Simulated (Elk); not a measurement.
## Band structure of Mo

```
Mo
1.0
    -1.58381    1.58381    1.58381
     1.58381   -1.58381    1.58381
     1.58381    1.58381   -1.58381
Mo
1
Direct
  0.00000 0.00000 0.00000
```

The conventional cell has a = 3.168 Å, b = 3.168 Å, c = 3.168 Å, α = 90.00°, β = 90.00°, γ = 90.00°. Around Mo (atom 1) lie 8 Mo at 2.74 Å.

Structure from Materials Project entry mp-129 (possibly hypothetical), not relaxed further.

Level of theory: Elk 11.2.3 with local patches, DFT, PBE, all-electron APW+lo, Dirac cores, scalar-relativistic bands with second-variational spin-orbit coupling.

Sampling and basis: a Γ-centred 13×13×13 k mesh, Fermi–Dirac smearing of 0.0544 eV, R·Kmax = 8 on the mean sphere radius, lmax = 10, no spin polarisation; no run of a second program bears this one out, and levels, gaps and moments can depend on Elk's basis and start; second-variational spin–orbit splittings of p shells run somewhat low.

Points in fractions of the reciprocal vectors of this cell: Γ (0, 0, 0), H (0.5, -0.5, 0.5), N (0, 0, 0.5), P (0.25, 0.25, 0.25). The path joins them by straight lines in the order Γ–H–N–Γ–P–H–P–N; legs that retrace an earlier one aren't tabulated. Energies are in eV from the Fermi level.

Task: Is there a gap?

Result: none: bands cross the Fermi level, a metal.

Task: List the levels between -8 and 6 eV at the symmetry points.

Result: 
Γ: -7.32 (×2), -1.52 (×4), -1.38 (×2), 1.50 (×4)
H: -5.45 (×4), 3.69 (×4), 3.89 (×2)
N: -5.36 (×2), -3.46 (×2), 1.43 (×2), 1.51 (×2), 2.14 (×2), 4.51 (×2)
P: -2.80 (×2), -2.68 (×4), 2.25 (×4)

The Elk run behind this took 51 s on one thread of Arm Neoverse V1. The command was `OMP_NUM_THREADS=1 elk`. The host was shared with other jobs.
